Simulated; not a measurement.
MnBr2:

```
Br Mn
1.0
     3.82000    0.00000    0.00000
    -1.91000    3.30822    0.00000
     0.00000    0.00000    6.19000
Br Mn
2 1
Direct
  0.66667 0.33333 0.75000
  0.33333 0.66667 0.25000
  0.00000 0.00000 0.00000
```

Base run:

```yaml
Program: an electronic-structure code
Functional: PBE0
Potentials_or_basis: built-in PAW
Cutoff: "420 eV (not typed: the program's choice for these potentials)"
k_mesh: 6 × 6 × 4
Occupations: fermi-dirac, width 0.05 eV
Spin: collinear spin, ferromagnetic start
Starting_moments: "[0.0, 0.0, 4.0] μB"
```

Its results: band gap on the k mesh 4.66 eV, indirect (least direct gap 4.79 eV); pressure 1.2 GPa; net moment 5.00 μB per cell; site moments Br +0.08; Mn +4.57 μB; largest force 0.234 eV/Å.

Q: The run is repeated on the same cell with these changes: functional from PBE0 to HSE06. What comes out?

A: Band gap on the k mesh 3.91 eV, indirect (least direct gap 4.04 eV); pressure 1.2 GPa; net moment 5.00 μB per cell; site moments Br +0.08; Mn +4.57 μB; largest force 0.239 eV/Å.

Caveats: the magnetic or orbital state may not be the lowest; the cell's inner coordinates are idealised or old, which leaves forces on the atoms; this functional lacks dispersion, which binds the layers, so the pressure and a relaxed spacing across them are unreliable; the PAW data sets come from PBE, with cores solved anew for the run's functional, which leaves a small shift of forces and pressure; the thresholds are loose for stress.

Wall-clock times with 3 atoms in the input: PBE0 band structure, 86 s; HSE06 band structure, 1.8 min. They ran on one NVIDIA H100 GPU, with 2 threads of AMD EPYC 7R13 (Zen 3). Each time covers all that its run computed. The hosts were shared, so the times are rough. The program was a development build.
